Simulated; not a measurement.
# HC: an axial (c/a) deformation path

The task here is to estimate one member of a computed series from the others.

Computed with an electronic-structure code (DFT PBEsol, scalar-relativistic, plane waves, PAW, unless a step's input says otherwise).

### The starting structure

It takes space group P-3m1 (No. 164, trigonal). Conventional cell: a = 2.528 Å, b = 2.528 Å, c = 4.873 Å, α = 90.00°, β = 90.00°, γ = 120.00°. Around H (site symmetry 3m) lie 1 C at 1.11 Å. C (site symmetry 3m) has 1 H at 1.11 Å as nearest neighbours.

As a file:

```
H C
1.0
     2.52817    0.00000    0.00000
    -1.26408    2.18946    0.00000
     0.00000    0.00000    4.87345
H C
2 2
Direct
  0.33333 0.66667 0.77383
  0.66667 0.33333 0.22617
  0.33333 0.66667 0.54708
  0.66667 0.33333 0.45292
```

It goes back to an entry of the Materials Project, which need not be the stable form.

No relaxation comes first: the listed cell is the starting point.

Set-up of the first run:

At fixed volume and fractional coordinates, lengths along (0.000, 0.000, 1.000) are scaled against those across it; ρ is that ratio over its starting value.

File input.yaml:

```yaml
crystal:
  lattice:
    - [2.6689036446, 0.0, 0.0]
    - [-1.3344518223, 2.3113383565, 0.0]
    - [0.0, 0.0, 4.3730258678]
  atoms:
    - { symbol: H, position: [0.3333333333, 0.6666666667, 0.77382808] }
    - { symbol: H, position: [0.6666666667, 0.3333333333, 0.22617192] }
    - { symbol: C, position: [0.3333333333, 0.6666666667, 0.54708427] }
    - { symbol: C, position: [0.6666666667, 0.3333333333, 0.45291573] }
basis:
  ecutwfc: 420
kpoints:
  mp_grid: { grid: [12, 12, 6] }
hamiltonian:
  xc: pbesol
scf:
  occupations: { method: gaussian, width: 0.05 }
output:
  forces: true
  stress: true
  eigenvalues: true
```

Among the steps run: ρ = 0.850; At ρ = 1.200; At ρ = 0.920; Point ρ = 1.100; Point ρ = 0.960; Point ρ = 1.050; ρ = 0.800; ρ = 1.300.

One table of the session follows, with a row left open; its other results are not shown here.

| ρ | ΔE (meV/atom) | pressure (GPa) | gap on the mesh (eV) |
| --- | --- | --- | --- |
| 0.800 | 393.8 | 8.8 | 6.05 |
| 0.850 | 212.7 | 4.6 | 5.83 |
| 0.920 | ? | ? | ? |
| 0.960 | 17.3 | 0.5 | 3.90 |
| 1.000 | 0.0 | 0.4 | 3.25 |
| 1.050 | 10.3 | 1.2 | 2.47 |
| 1.100 | 51.0 | 2.6 | 1.72 |
| 1.200 | 206.6 | 7.3 | 0.28 |
| 1.300 | 435.1 | 13.0 | 0.00 |

Q: Estimate the row for ρ = 0.920 from the others.

Worked estimate for «ΔE (meV/atom)». A straight line through the neighbours (0.850, 212.7) and (0.960, 17.3) gives 212.7 + (17.3 − 212.7) × (0.920 − 0.850) / (0.960 − 0.850) = 88.4; a parabola fitted to 4 rows on both sides gives 57.7.

The run gave: ΔE (meV/atom): 60.8; pressure (GPa): 1.3; gap on the mesh (eV): 4.58. In «ΔE (meV/atom)» the line misses by +27.6 and the parabola by -3.1.

Where the gap reads zero, the mesh chosen for the insulator is on the coarse side.

Time and hardware: 8 of the runs behind this (PBEsol single point; inputs of 4 atoms) needed 0.65 to 0.7 s of wall time each (median 0.68 s), on one thread (processor not recorded). The program was a development build.
